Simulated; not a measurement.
InRh:

```
In Rh
1.0
     3.19600    0.00000    0.00000
     0.00000    3.19600    0.00000
     0.00000    0.00000    3.19600
In Rh
1 1
Cartesian
  1.5980 1.5980 1.5980
  0.0000 0.0000 0.0000
```

Base run:

```yaml
Program: an electronic-structure code
Functional: LDA
Potentials_or_basis: all-electron LAPW, scalar-relativistic
Cutoff: 263 eV (chosen from the basis error)
Basis_error_allowed: 0.001 eV/atom
k_mesh: 8 × 8 × 8
Occupations: fermi-dirac, width 0.05 eV
Spin: no spin polarisation
```

Its results: pressure -5.8 GPa.

Question: The run is repeated on the same cell with these changes: functional from LDA to r2SCAN. What comes out?

Answer: Pressure 1.4 GPa.

Timing: of two timed runs behind this, the shorter took 14 s of wall time and the longer 26 s, on one thread of Intel Xeon Platinum 8375C (Ice Lake) or Intel Xeon at 2.7 GHz. Shared hosts; development build.
